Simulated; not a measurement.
# ThCu2P2: LAPW beside PAW, part 2 of 2

The same cell of ThCu2P2 is computed with full-potential LAPW, frozen-core PAW and all-electron PAW on datasets made for the crystal, to set the results side by side.

DFT PBE; a database cell (COD). «Crystal datasets» are all-electron PAW datasets made for this crystal. The steps go on from the part before.

## Step 3: Frozen-core PAW

Input file input.yaml:

```yaml
crystal:
  lattice:
    - [4.0279998586, 0.0, 0.0]
    - [-2.0139999293, 3.488350204, 0.0]
    - [0.0, 0.0, 6.469]
  atoms:
    - { symbol: Th, position: [0.0, 0.0, 0.0] }
    - { symbol: Cu, position: [0.3333333333, 0.6666666667, 0.637] }
    - { symbol: Cu, position: [0.6666666667, 0.3333333333, 0.363] }
    - { symbol: P, position: [0.3333333333, 0.6666666667, 0.2645] }
    - { symbol: P, position: [0.6666666667, 0.3333333333, 0.7355] }
kpoints:
  mp_grid: { grid: [10, 10, 6] }
  band_path:
    path:
      - [0.0, 0.0, 0.0]
      - [0.5, 0.0, 0.0]
      - [0.3333333333, 0.3333333333, 0.0]
      - [0.0, 0.0, 0.0]
      - [0.0, 0.0, 0.5]
      - [0.5, 0.0, 0.5]
      - [0.3333333333, 0.3333333333, 0.5]
      - [0.0, 0.0, 0.5]
      - [0.5, 0.0, 0.5]
    npoints: 8
scf:
  occupations: { method: fermi_dirac, width: 0.05 }
hamiltonian:
  xc: pbe
  pseudopotentials: { kind: paw }
output:
  forces: true
  stress: true
  eigenvalues: true
  efg: { contact_densities: true }
  populations: true
  bader: true
  dos: { projected: true, de: 0.2, e_range: [-14, 8] }
```

Standard output:

```text
Th: projections on atomic orbitals take those of the free atom [Xe 4f14 5d10] 5f0 6s2 6p6 6d2 7s2, of charge +0.00 (hamiltonian.pseudopotentials.projection_atoms); the dataset's partial waves leave at most 9.8e-5 of an orbital's norm unspanned inside its sphere
Th: output.efg is read without spin–orbit coupling, which moves field gradients at and beside such atoms by some per cent and up to a factor of two; PAW files take it under magnetization.noncollinear and magnetization.spin_orbit
Engine: dft
Pseudopotentials: kind: paw
Pseudopotential: Th, paw, valence charge 12, recommended cutoff 420 eV (normal)
Pseudopotential: Cu, paw, valence charge 19, recommended cutoff 420 eV (normal)
Pseudopotential: P, paw, valence charge 5, recommended cutoff 420 eV (normal)
Functional definition: PBE
  parameter kappa = 0.804
  parameter beta = 0.06672455060314922
  exchange = pbe_x(kappa = kappa, mu = beta*pi^2/3)
  correlation = pbe_c(beta = beta)
Crystal: 5 atoms, lattice volume = 90.896 Å³
Basis set: ecut = 420 eV, 1785 PW (Γ), exchange–correlation on 54×54×90 points (8 copies of the dense FFT grid, shifted against one another)
Bands: 36, of which v1, the nominal top of the filled ones, is band 30 counted from 1 (29 counted from 0)
Symmetry: 12 space group operations
Space group: P-3m1 (ITA 164), of the structure as read, at distance tolerance 4.5e-5 Å
k-points: 72 of 600
Non-local potential: Th, projectors of the file, l = 0: 3, l = 1: 2, l = 2: 2, l = 3: 3
Non-local potential: Cu, projectors of the file, l = 0: 3, l = 1: 2, l = 2: 3, l = 3: 1
Non-local potential: P, projectors of the file, l = 0: 2, l = 1: 2, l = 2: 2
PAW form: soft (Blöchl's): semilocal exchange-correlation on the pseudo side does not see the compensation charge
PAW one-centre angular grid: Th, 590 points (default); XC on 64 Gauss nodes
PAW one-centre angular grid: Cu, 590 points (default); XC on 64 Gauss nodes
PAW one-centre angular grid: P, 110 points (default); XC on 64 Gauss nodes
Initial density: superposition of atomic densities (neutral atoms: chi_scale 0, normalization atom), corrected by the library's trained network
Initial wavefunctions: pseudopotential atomic-orbital guess
Functional: x = pbe(κ = 0.804, μ = 0.2195149727645171), c = pbe(β = 0.06672455060314922)
SCF iter   1: F=—  HF=-27999.322601 eV  |F-HF|=—  |Δ(HF+E_count)|=         —  Δρ=1.64e-3  dr2=1.24e-3  ethr=1.77e-3  ⟨swp⟩=6.6  Hψ=10866  notcnv=0
preconditioner: auto → Resta (q_TF=auto, 2.546 Å⁻¹)  ε∞=11.8  [insulator: Δε(μ)=0.206 eV  Ē_g=7.678 eV  σ=0.050 eV  W_gap=0.77  n_scr=22 (ndim 8)  ℏωp=25.2 eV  f_vac=0.013  D(μ)=0.05/eV (n_scr^D=0)  ε∞_Penn≈11.8]
SCF iter   2: F=—  HF=-27999.323877 eV  |F-HF|=—  |Δ(HF+E_count)|=   1.28e-3  Δρ=1.00e-3  dr2=4.23e-4  ethr=2.06e-6  ⟨swp⟩=3.2  Hψ=5925  notcnv=0  defer=1
SCF iter   3: F=—  HF=-27999.324433 eV  |F-HF|=—  |Δ(HF+E_count)|=   5.56e-4  Δρ=1.52e-3  dr2=1.50e-3  ethr=7.05e-7  ⟨swp⟩=2.0  Hψ=4724  notcnv=0  defer=5  recentre
SCF iter   4: F=—  HF=-27999.324197 eV  |F-HF|=—  |Δ(HF+E_count)|=   2.36e-4  Δρ=1.74e-4  dr2=3.12e-5  ethr=7.05e-7  ⟨swp⟩=2.2  Hψ=4142  notcnv=0  defer=4
SCF iter   5: F=—  HF=-27999.324219 eV  |F-HF|=—  |Δ(HF+E_count)|=   2.16e-5  Δρ=8.48e-5  dr2=8.98e-6  ethr=5.21e-8  ⟨swp⟩=2.0  Hψ=3582  notcnv=0  defer=4
SCF iter   6: F=—  HF=-27999.324223 eV  |F-HF|=—  |Δ(HF+E_count)|=   4.16e-6  Δρ=4.09e-5  dr2=1.46e-6  ethr=1.50e-8  ⟨swp⟩=2.0  Hψ=3788  notcnv=0  defer=3
SCF iter   7: F=—  HF=-27999.324224 eV  |F-HF|=—  |Δ(HF+E_count)|=   4.21e-7  Δρ=1.21e-5  dr2=1.18e-7  ethr=2.44e-9  ⟨swp⟩=2.0  Hψ=3693  notcnv=0  defer=4
SCF iter   8: F=-27999.324223 eV  HF=-27999.324224 eV  |F-HF|=2.62e-8  |Δ(HF+E_count)|=   1.31e-8  Δρ=8.47e-6  dr2=4.50e-8  ethr=1.67e-10  ⟨swp⟩=6.9  Hψ=10079  notcnv=0
SCF 1 converged in 8 iterations: F = -27999.324223 eV  dr2 = 4.50e-8
NSCF: frozen V_eff on 65 k-points
SCF converged after 8 iterations
Free energy (F): -27999.324223 eV
Harris-Foulkes:  -27999.324224 eV  (|F-HF|=2.62e-8)
Internal energy: -27999.323713 eV  (E = F + TS)
E sigma→0 (E₀):  -27999.323968 eV
Entropy (-TS):   -0.000511 eV (-0.102 meV/atom)
Fermi energy:    13.086003 eV
--- Per-component energies (eV) ---
  E_band       = -835.599862
  E_kinetic    = 968.404920
  E_local      = -11742.441225  (includes V_loc(G=0)·N_el)
  E_nonlocal   = 1009.326137
  E_hartree    = 5215.706585
  E_xc         = -692.449269
  E_vxc        = -532.177644  (∫ρ·V_xc dr)
  E_paw        = -16515.893158  (= ΣΔE_a)
  E_vpaw       = -970.099347  (= ΣTr[D̂ρ^β])
  E_aug_tail   = 0.000525  (compensation charges beyond the density's cutoff)
  E_ewald      = -6241.978227
  E_smearing   = -0.000511  (= −TS)
  E_closure    = -0.000000  (closes the sum)
  Σ components = -27999.324223   (vs F -27999.324223, Δ=0.00e0)
--- Forces (eV/Å), atoms counted from 1 ---
  atom   1  Th     0.00000000    -0.00000000     0.00000000
  atom   2  Cu     0.00000000    -0.00000000     0.01132051
  atom   3  Cu     0.00000000     0.00000000    -0.01132051
  atom   4  P      0.00000000    -0.00000000     0.21315080
  atom   5  P      0.00000000     0.00000000    -0.21315080
  max |Σ_I F_I| component: 4.63e-18 eV/Å
--- Stress (GPa, compression-positive) ---
        0.158863      -0.000000       0.000000
        0.000000       0.158863      -0.000000
        0.000000       0.000000       0.502388
  P = ⅓ Tr σ = 0.2734 GPa (2.734 kbar)
--- PAW observables at the nuclei: V_zz in 10²¹ V/m², potentials from the cell's mean, atoms counted from 1 ---
  atom   1  Th V_zz =    +5.936271   η = 0.0000   by run symmetry: allowed
            electrostatic potential = -20416.952162 V   contact ρ = 31074657.183746 e/Å³
  atom   2  Cu V_zz =    +1.274739   η = 0.0000   by run symmetry: allowed
            electrostatic potential = -3760.285080 V   contact ρ = 147555.723401 e/Å³
  atom   3  Cu V_zz =    +1.274739   η = 0.0000   by run symmetry: allowed
            electrostatic potential = -3760.285080 V   contact ρ = 147555.723401 e/Å³
  atom   4  P  V_zz =    +0.230170   η = 0.0000   by run symmetry: allowed
            electrostatic potential = -1500.957825 V   contact ρ = 16018.447156 e/Å³
  atom   5  P  V_zz =    +0.230170   η = 0.0000   by run symmetry: allowed
            electrostatic potential = -1500.957825 V   contact ρ = 16018.447156 e/Å³
--- Band table (eV; the first three rows and the last of 72) ---
  k-point 0: bands = ["-99.7691", "-99.7682", "-57.1900", "-57.1849", "-57.1237", "-57.1237", "-57.1194", "-57.1194", "-26.3100", "-4.7858", "-4.0489", "-4.0489", "1.0951", "3.2870", "7.3768", "8.7634", "8.7634", "8.8649", "8.8649", "9.2768", "9.6935", "9.6935", "10.1054", "10.3246", "10.3246", "11.7124", "11.7124", "12.3119", "12.9889", "12.9889", "14.1584", "14.6156", "14.6419", "14.6419", "15.2842", "15.2842"]
  k-point 1: bands = ["-99.7691", "-99.7682", "-57.1900", "-57.1849", "-57.1237", "-57.1237", "-57.1194", "-57.1194", "-26.3100", "-4.7918", "-4.0489", "-4.0489", "1.2134", "3.0917", "7.5173", "8.6950", "8.6950", "8.9378", "8.9378", "9.2811", "9.7239", "9.7239", "10.0915", "10.2959", "10.2959", "11.7412", "11.7412", "12.1534", "12.8632", "12.8632", "14.0888", "14.6162", "14.6681", "14.6681", "15.2788", "15.2788"]
  k-point 2: bands = ["-99.7691", "-99.7682", "-57.1900", "-57.1849", "-57.1237", "-57.1237", "-57.1194", "-57.1194", "-26.3100", "-4.8037", "-4.0488", "-4.0488", "1.5456", "2.6208", "7.8063", "8.6224", "8.6224", "9.0214", "9.0214", "9.2482", "9.7888", "9.7888", "10.0907", "10.2336", "10.2336", "11.8173", "11.8173", "11.8659", "12.6182", "12.6182", "14.0058", "14.5017", "14.6781", "14.6781", "15.2861", "15.2861"]
  k-point 71: bands = ["-99.7687", "-99.7686", "-57.1879", "-57.1872", "-57.1243", "-57.1218", "-57.1212", "-57.1189", "-26.2673", "-4.7889", "-4.6085", "-4.4498", "2.5968", "2.9172", "7.9468", "8.0291", "8.6464", "9.0724", "9.1054", "9.5854", "9.7182", "9.8452", "10.0102", "10.0733", "10.1247", "10.4057", "10.4943", "11.3534", "11.5458", "11.7076", "14.0709", "14.2091", "14.6593", "15.2155", "15.2162", "15.4176"]
--- Löwdin populations: 5 sites ---
  site symbol       q [e]
     0     Th     11.9437
     1     Cu     18.3388
     2     Cu     18.3388
     3      P      5.5058
     4      P      5.5058
  spilling = 0.006116 (of n_electrons = 60.000000)
--- Bader charges: 5 sites ---
  site symbol  charge [e]  shift [e]
     0     Th      1.8626     0.0000
     1     Cu      0.2093     0.0046
     2     Cu      0.2093     0.0046
     3      P     -1.1406     0.0046
     4      P     -1.1406     0.0046
  estimated error of the sums over rays = 6.2e-4 e
```

Run time: 35 s. Hardware: 2 threads, shared host.

This run gives: pressure 0.27 GPa; gap 0.20 eV, indirect from Γ to L; largest force 0.213 eV/Å; Vzz Th1 5.94 (η = 0.00), Cu2 1.27 (η = 0.00), P4 0.23 (η = 0.00) (10²¹ V/m²).

```
atom  Bader charge (e)  basin volume (Å³)
 Th1             +1.86              21.13
 Cu2             +0.21              13.98
  P4             -1.14              20.91
```

## Step 4: All-electron PAW on datasets made for the crystal

input.yaml, as its differences from that of step 3:

```diff
@@ -29,3 +29,3 @@
   xc: pbe
-  pseudopotentials: { kind: paw }
+  pseudopotentials: { kind: all_electron, datasets: crystal }
 output:
@@ -35,4 +35 @@
   efg: { contact_densities: true }
-  populations: true
-  bader: true
-  dos: { projected: true, de: 0.2, e_range: [-14, 8] }
```

Standard output:

```text
hamiltonian.pseudopotentials.datasets: crystal makes datasets for this crystal and solves the spheres of its atoms anew in each pass: cutoff 280.0 eV, the density's 1120.0 eV; for an error of 0.50 meV an atom under PBE, 2.5 meV for the cell; an energy difference from a run of another recipe may be off by several times the error for the cell, under r2SCAN by more, where some 0.1 meV an atom stays at smaller errors; P in spheres of 1.064 Å, 5 of its electrons in bands; Cu in spheres of 1.339 Å, 11 of its electrons in bands, 8 on its site; Th in spheres of 1.376 Å, 12 of its electrons in bands; only band paths and densities of states list, in semicore columns, the levels of the semicore shells that are solved separately: 3s of Cu, 3p of Cu
Th: output.efg is read without spin–orbit coupling, which moves field gradients at and beside such atoms by some per cent and up to a factor of two; PAW files take it under magnetization.noncollinear and magnetization.spin_orbit
[... 2 set-up lines as earlier in the session ...]
Pseudopotential: Th, paw, valence charge 12, recommended cutoff 280 eV (normal), Koelling and Harmon's equation, gaussian nucleus
Pseudopotential: Cu, paw, valence charge 19, recommended cutoff 280 eV (normal), Koelling and Harmon's equation, gaussian nucleus
Pseudopotential: P, paw, valence charge 5, recommended cutoff 280 eV (normal), Koelling and Harmon's equation, gaussian nucleus
[... 5 set-up lines as earlier in the session ...]
Crystal: 5 atoms, lattice volume = 90.896 Å³
Basis set: ecut = 280 eV, 989 PW (Γ), exchange–correlation on 48×48×72 points (8 copies of the dense FFT grid, shifted against one another)
Bands: 27, of which v1, the nominal top of the filled ones, is band 22 counted from 1 (21 counted from 0)
[... 2 set-up lines as earlier in the session ...]
k-points: 72 of 600
Non-local potential: Th, projectors of the file, l = 0: 2, l = 1: 2, l = 2: 1, l = 3: 2
Non-local potential: Cu, projectors of the file, l = 0: 1, l = 1: 1, l = 2: 2
Non-local potential: P, projectors of the file, l = 0: 1, l = 1: 1
[... 1 set-up line as earlier in the session ...]
PAW one-centre angular grid: Th, 590 points (default); XC on its mesh's 1799 points in the sphere
PAW one-centre angular grid: Cu, 590 points (default); XC on its mesh's 1917 points in the sphere
PAW one-centre angular grid: P, 110 points (default); XC on its mesh's 1907 points in the sphere
Initial density: superposition of atomic densities (neutral atoms: chi_scale 0, normalization atom)
[... 2 set-up lines as earlier in the session ...]
iter 1 solved again at ethr=6.16e-2 eV; its pass at ethr=1.00e-1 eV (dr2=2.71e1 eV) is discarded
SCF iter   1: F=—  HF=-827998.478127 eV  |F-HF|=—  |Δ(HF+E_count)|=         —  Δρ=1.62e-1  dr2=3.26e1  ethr=6.16e-2  ⟨swp⟩=2.0  Hψ=10557  notcnv=0
preconditioner: auto → Resta (q_TF=auto, 2.418 Å⁻¹)  ε∞=12.7  [insulator: Δε(μ)=0.149 eV  Ē_g=7.374 eV  σ=0.050 eV  W_gap=0.63  n_scr=22 (ndim 8)  ℏωp=25.2 eV  f_vac=0.001  D(μ)=0.31/eV (n_scr^D=0)  ε∞_Penn≈12.7]
SCF iter   2: F=—  HF=-828003.295160 eV  |F-HF|=—  |Δ(HF+E_count)|=    4.82e0  Δρ=1.04e-1  dr2=1.31e1  ethr=6.16e-2  ⟨swp⟩=3.7  Hψ=5354  notcnv=0
SCF iter   3: F=—  HF=-827993.835413 eV  |F-HF|=—  |Δ(HF+E_count)|=    9.46e0  Δρ=3.25e-2  dr2=1.65e0  ethr=2.97e-2  ⟨swp⟩=3.0  Hψ=4988  notcnv=0  defer=1
SCF iter   4: F=—  HF=-827993.477071 eV  |F-HF|=—  |Δ(HF+E_count)|=   3.58e-1  Δρ=2.80e-2  dr2=1.18e0  ethr=3.76e-3  ⟨swp⟩=5.3  Hψ=6450  notcnv=0  defer=2
SCF iter   5: F=—  HF=-827993.275937 eV  |F-HF|=—  |Δ(HF+E_count)|=   2.01e-1  Δρ=8.49e-3  dr2=1.57e-1  ethr=2.69e-3  ⟨swp⟩=3.2  Hψ=4153  notcnv=0  defer=213
iter 6 solved again at ethr=1.75e-5 eV; its pass at ethr=3.57e-4 eV (dr2=7.70e-3 eV) is discarded
SCF iter   6: F=—  HF=-827993.281721 eV  |F-HF|=—  |Δ(HF+E_count)|=   5.78e-3  Δρ=2.72e-3  dr2=8.47e-3  ethr=1.75e-5  ⟨swp⟩=3.7  Hψ=10297  notcnv=0  defer=36
SCF iter   7: F=—  HF=-827993.281750 eV  |F-HF|=—  |Δ(HF+E_count)|=   2.92e-5  Δρ=1.90e-3  dr2=5.17e-3  ethr=1.75e-5  ⟨swp⟩=2.3  Hψ=3837  notcnv=0  defer=15
SCF iter   8: F=—  HF=-827993.281117 eV  |F-HF|=—  |Δ(HF+E_count)|=   6.33e-4  Δρ=5.90e-4  dr2=5.96e-4  ethr=1.18e-5  ⟨swp⟩=2.2  Hψ=3573  notcnv=0  defer=12
SCF iter   9: F=—  HF=-827993.281192 eV  |F-HF|=—  |Δ(HF+E_count)|=   7.55e-5  Δρ=3.60e-4  dr2=2.55e-4  ethr=1.35e-6  ⟨swp⟩=3.8  Hψ=5536  notcnv=0  defer=7
SCF iter  10: F=—  HF=-827993.281170 eV  |F-HF|=—  |Δ(HF+E_count)|=   2.26e-5  Δρ=2.20e-4  dr2=8.34e-5  ethr=5.79e-7  ⟨swp⟩=2.1  Hψ=3579  notcnv=0  defer=5
SCF iter  11: F=—  HF=-827993.281162 eV  |F-HF|=—  |Δ(HF+E_count)|=   7.93e-6  Δρ=1.05e-4  dr2=1.37e-5  ethr=1.90e-7  ⟨swp⟩=3.2  Hψ=3743  notcnv=0  defer=4
SCF iter  12: F=—  HF=-827993.281160 eV  |F-HF|=—  |Δ(HF+E_count)|=   1.63e-6  Δρ=2.48e-5  dr2=8.17e-7  ethr=3.12e-8  ⟨swp⟩=3.7  Hψ=4793  notcnv=0
iter 13 closing phase opened: the close's accurate solve read dr2=1.00e-7 eV against 1.00e-7 eV; the close is withheld, and while its budget lasts the loop goes on, solving accurately
SCF iter  13: F=-827993.281160 eV  HF=-827993.281160 eV  |F-HF|=1.05e-7  |Δ(HF+E_count)|=   7.92e-8  Δρ=7.85e-6  dr2=8.81e-8  ethr=1.86e-9  ⟨swp⟩=3.7  Hψ=11772  notcnv=0
SCF iter  14: F=—  HF=-827993.281160 eV  |F-HF|=—  |Δ(HF+E_count)|=   5.59e-9  Δρ=8.37e-6  dr2=1.01e-7  ethr=1.00e-12  ⟨swp⟩=3.5  Hψ=3627  notcnv=0
SCF iter  15: F=-827993.281160 eV  HF=-827993.281160 eV  |F-HF|=1.05e-9  |Δ(HF+E_count)|=   1.00e-8  Δρ=1.12e-6  dr2=1.37e-9  ethr=1.00e-12  ⟨swp⟩=5.2  Hψ=7601  notcnv=0
SCF 1 converged in 15 iterations: F = -827993.281160 eV  dr2 = 1.37e-9
  Residual-converged pass: the last iteration was solved by the pass's rule, and is the pass (adopted: true)  max |occ|·‖R‖ = 6.5e-6 eV (tolerance 6.7e-6 eV)  dr2=1.37e-9  dr2_onsite=1.50e-9
NSCF: frozen V_eff on 65 k-points
SCF converged after 15 iterations
Free energy (F): -827993.281160 eV
Harris-Foulkes:  -827993.281160 eV  (|F-HF|=1.05e-9)
Internal energy: -827993.280653 eV  (E = F + TS)
E sigma→0 (E₀):  -827993.280906 eV
Entropy (-TS):   -0.000507 eV (-0.101 meV/atom)
Past the cutoff: the bands carry plane waves up to 1.75 times it, of which those up to 1.5 times it add -0.000412 eV an atom, each by itself; the spheres take 0.000118 eV an atom off the energy for waves past 1.75 times it
By the cutoff:   a pressure is off by up to 0.006 GPa (1.2 times the spheres' own share and the shells' term, over an atom's volume, and 0.004 GPa: a bound that held against runs at twice the plane waves)
Past the cutoffs: a stress includes 0.0013 GPa for waves and charges beyond them, in addition to the slope of what the spheres take
In the spheres:  the bands' charges fall short by 7.1e-7 e at most (sound up to 1e-3), those of shells solved beside the bands by 3.3e-10 e (sound up to 5e-4)
Fermi energy:    15.382832 eV
--- Per-component energies (eV) ---
  The terms above E_closure are by the made datasets' own strengths, without shells solved beside the bands.
--- Forces (eV/Å), atoms counted from 1 ---
  atom   1  Th     0.00000000     0.00000000     0.00000000
  atom   2  Cu     0.00000000    -0.00000000     0.01034096
  atom   3  Cu     0.00000000     0.00000000    -0.01034096
  atom   4  P      0.00000000    -0.00000000     0.21519741
  atom   5  P      0.00000000     0.00000000    -0.21519741
  max |Σ_I F_I| component: 2.78e-17 eV/Å
--- Stress (GPa, compression-positive) ---
        0.177893       0.000000       0.000000
        0.000000       0.177893       0.000000
        0.000000       0.000000       0.520061
  P = ⅓ Tr σ = 0.2919 GPa (2.919 kbar)
  It holds what live shells' own plane waves past their cutoff add
--- PAW observables at the nuclei: V_zz in 10²¹ V/m², potentials from the cell's mean, atoms counted from 1 ---
  atom   1  Th V_zz =    +6.026298   η = 0.0000   by run symmetry: allowed
            electrostatic potential = -20417.057913 V   contact ρ = 31047118.684537 e/Å³
  atom   2  Cu V_zz =    +1.307608   η = 0.0000   by run symmetry: allowed
            electrostatic potential = -3760.164204 V   contact ρ = 147627.451102 e/Å³
  atom   3  Cu V_zz =    +1.307608   η = 0.0000   by run symmetry: allowed
            electrostatic potential = -3760.164204 V   contact ρ = 147627.451102 e/Å³
  atom   4  P  V_zz =    +0.233280   η = 0.0000   by run symmetry: allowed
            electrostatic potential = -1500.794044 V   contact ρ = 16031.397459 e/Å³
  atom   5  P  V_zz =    +0.233280   η = 0.0000   by run symmetry: allowed
            electrostatic potential = -1500.794044 V   contact ρ = 16031.397459 e/Å³
--- Band table (eV; the first three rows and the last of 72) ---
  k-point 0: bands = ["-24.0086", "-2.4865", "-1.7510", "-1.7510", "3.3929", "5.5839", "9.6742", "11.0603", "11.0603", "11.1622", "11.1622", "11.5764", "11.9933", "11.9933", "12.4074", "12.6242", "12.6242", "14.0087", "14.0087", "14.6078", "15.2852", "15.2852", "16.4561", "16.9160"]
  k-point 1: bands = ["-24.0086", "-2.4925", "-1.7509", "-1.7509", "3.5111", "5.3889", "9.8148", "10.9919", "10.9919", "11.2351", "11.2351", "11.5798", "12.0238", "12.0238", "12.3935", "12.5955", "12.5955", "14.0374", "14.0374", "14.4500", "15.1595", "15.1595", "16.3870", "16.9157"]
  k-point 2: bands = ["-24.0086", "-2.5045", "-1.7509", "-1.7509", "3.8430", "4.9185", "10.1043", "10.9193", "10.9193", "11.3187", "11.3187", "11.5447", "12.0887", "12.0887", "12.3928", "12.5331", "12.5331", "14.1135", "14.1135", "14.1640", "14.9145", "14.9145", "16.3043", "16.8003"]
  k-point 71: bands = ["-23.9657", "-2.4915", "-2.3109", "-2.1500", "4.8942", "5.2143", "10.2442", "10.3264", "10.9443", "11.3715", "11.4044", "11.8845", "12.0173", "12.1435", "12.3104", "12.3733", "12.4222", "12.7040", "12.7930", "13.6521", "13.8443", "14.0061", "16.3694", "16.5077"]
```

Run time: 50 s. Hardware: 2 threads, shared host.

Read from it: pressure 0.29 GPa; gap 0.20 eV, indirect from Γ to L; largest force 0.215 eV/Å; Vzz Th1 6.03 (η = 0.00), Cu2 1.31 (η = 0.00), P4 0.23 (η = 0.00) (10²¹ V/m²).

```
atom  contact density (e/Å³)
 Th1            3.104712e+07
 Cu2                147627.5
  P4                 16031.4
```

## Step 5: The methods compared

Highest filled and lowest empty level at the labelled points (eV from each run's valence-band top):

```
point  LAPW top  LAPW bottom  PAW top  PAW bottom  crystal datasets top  crystal datasets bottom
    Γ      0.00         1.17     0.00        1.17                  0.00                     1.17
    M     -1.21         1.04    -1.21        1.04                 -1.21                     1.04
    K     -0.58         1.34    -0.58        1.34                 -0.58                     1.34
    Γ      0.00         1.17     0.00        1.17                  0.00                     1.17
    A     -0.50         0.99    -0.50        0.99                 -0.50                     0.99
    L     -0.40         0.20    -0.40        0.20                 -0.40                     0.20
    H     -1.45         1.24    -1.45        1.24                 -1.45                     1.24
    A     -0.50         0.99    -0.50        0.99                 -0.50                     0.99
    L     -0.40         0.20    -0.40        0.20                 -0.40                     0.20
```

| method | pressure (GPa) | gap (eV) | largest force (eV/Å) | Vzz Th1 (10²¹ V/m²) | Vzz Cu2 (10²¹ V/m²) | Vzz P4 (10²¹ V/m²) | SCF cycles, all passes |
| --- | --- | --- | --- | --- | --- | --- | --- |
| LAPW | 0.29 | 0.20 | 0.215 | – | – | – | 14 |
| PAW | 0.27 | 0.20 | 0.213 | 5.94 | 1.27 | 0.23 | 8 |
| crystal datasets | 0.29 | 0.20 | 0.215 | 6.03 | 1.31 | 0.23 | 15 |

## Step 6: What came out

This closing draws on all 2 parts.

| quantity | value |
| --- | --- |
| pressure | LAPW 0.29, PAW 0.27, crystal datasets 0.29 GPa |
| gap (LAPW) | 0.20 eV, indirect from Γ to L |
| largest force | LAPW 0.215, PAW 0.213, crystal datasets 0.215 eV/Å |
| Bader charges (PAW) | Th1 +1.86, Cu2 +0.21, P4 -1.14 e |

In words: The pressure is within half a GPa of zero, so the volume is close to equilibrium at this level. The gap is 0.20 eV, indirect from Γ to L. Spin-orbit coupling is left out, though the cell holds Th; it can shift such gaps by tenths of an eV. The field gradient at Th1, the largest by crystal datasets, is 5.94 by PAW and 6.03 by crystal datasets (10²¹ V/m²), within 5 %. Spin–orbit coupling is left out, which moves gradients at and beside heavy atoms by some per cent and at worst by a factor of two. In pressure, PAW differs from LAPW by -0.02 GPa and less than 0.01 eV in the gap. The forces differ by at most 2 meV/Å in a component, on a largest force of 0.215 eV/Å. LAPW took about 4 times as long as PAW (2.1 min against 35 s, on a shared host and with the outputs that each input asks for).
